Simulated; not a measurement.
**CaZn2P2: do energies and stresses tell the same story?**

The calculation used an electronic-structure code, DFT r2SCAN, scalar-relativistic, plane waves, PAW.

Plane waves to 500 eV, a k mesh through Γ of 12×12×4 on the computed 5-atom cell and Gaussian smearing (0.02 eV); no spin polarisation.

Relaxed cell: P-3m1, a = 4.013 Å, b = 4.013 Å, c = 6.813 Å, α = 90.00°, β = 90.00°, γ = 120.00°, 5 atoms in the primitive cell. Whether it is the stable form of this composition wasn't checked.

Energies at zero smearing and pressures from the stress tensor, at volumes with shape and atoms relaxed:
| V (Å³/atom) | E − E(first) (meV/atom) | P (GPa) |
| --- | --- | --- |
| 16.724 | 0.00 | 12.31 |
| 17.294 | -36.80 | 8.48 |
| 17.865 | -60.98 | 5.20 |
| 18.435 | -74.37 | 2.40 |
| 19.005 | -78.52 | 0.00 |
| 19.575 | -74.75 | -2.06 |
| 20.145 | -64.19 | -3.83 |
| 20.905 | -41.21 | -5.79 |

Check P = −dE/dV between neighbouring volumes, and get the bulk modulus from the pressures alone.

With 1 eV/Å³ = 160.2 GPa:
```
middle V (Å³/atom)  −ΔE/ΔV (GPa) mean P (GPa)
            17.009        10.342        10.395
            17.580         6.794         6.841
            18.150         3.763         3.800
            18.720         1.166         1.197
            19.290        -1.060        -1.033
            19.860        -2.967        -2.945
            20.525        -4.844        -4.810
```

The two differ by 0.05 GPa at most. The mean of two end pressures misses the average over a step by about ΔV² P″/12, up to 0.05 GPa here; with that taken off 0.00 GPa remains. Around V = 19.005 Å³/atom, the two neighbours give B = −V ΔP/ΔV = 19.005 × 4.46 / 1.140 = 74.3 GPa, against B0 = 74.0 GPa from the Birch–Murnaghan fit of the energies.

Wall-clock times with 5 atoms in the input, where recorded: r2SCAN fixed-volume relaxation (7 runs), 89 s to 2.1 min each; r2SCAN single point, 2.4 min; r2SCAN cell relaxation, 2.9 min. They ran on one thread of Arm Neoverse V1. Launch command: `dft run input.yaml --threads 1 --pin off --max-ram 2560MiB --backend cpu --events-out ev --progress --plain --runs-dir out`. Each time covers all that its run computed. The hosts were shared, so the times are rough. The program was a development build.
